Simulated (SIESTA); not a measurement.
YTe under changes of volume

One of the cells (28.656 Å³/atom); the others are scaled copies at fixed shape and fractional positions:

```xyz
2
Lattice="0.0000 3.0601 3.0601 3.0601 0.0000 3.0601 3.0601 3.0601 0.0000" Properties=species:S:1:pos:R:3 pbc="T T T"
Te    0.0000    0.0000    0.0000
Y     3.0601    3.0601    3.0601
```

| Item | Value |
| --- | --- |
| Program | SIESTA 5.4.2 |
| Functional | PBE |
| Potentials or basis | PseudoDojo 0.4 standard (PBE files) |
| Basis | DZP (energy shift 0.002 Ry; radii capped at 9.5 bohr) |
| Grid cutoff | 800 Ry |
| Energy shift | 0.002 Ry |
| k mesh | 8 × 8 × 8 |
| Occupations | fermi-dirac, width 0.05 eV |
| Spin | no spin polarisation |

```csv
volume (Å³/atom),energy over the lowest point (meV/atom),pressure (GPa)
26.409,?,?
26.971,52.56,7.1
27.533,31.11,5.2
28.656,5.91,2.2
29.218,0.67,0.8
29.780,0.00,-0.4
```

Task: What does the run at 26.409 Å³/atom give?

Result: Energy over the lowest point 80.85 meV/atom; pressure 9.1 GPa.

Worked out: A Birch-Murnaghan fit of order 3 (a polynomial in V^(-2/3)) to the other rows has its minimum at 29.60 Å³/atom with B0 = V·E''(V) = 60 GPa and B' = 4.8. It gives 80.72 meV/atom at 26.409 Å³/atom, against the run's 80.85, and -dE/dV = 9.1 GPa, against 9.1.

Energies are extrapolated to zero smearing.

Caveats: semicore shells carry a single zeta, which can move pressures by several GPa and volumes by a few percent; the basis of atomic orbitals isn't converged, which shifts pressures, moduli and gaps.

Run times: 6 timed runs behind this (PBE single point; inputs of 2 atoms) needed 59 to 65 s of wall time each (median 62 s), on one thread of Arm Neoverse V1. Launch command of the longest: `siesta < YTe.fdf > YTe.out 2>&1`. The hosts were shared with other jobs.
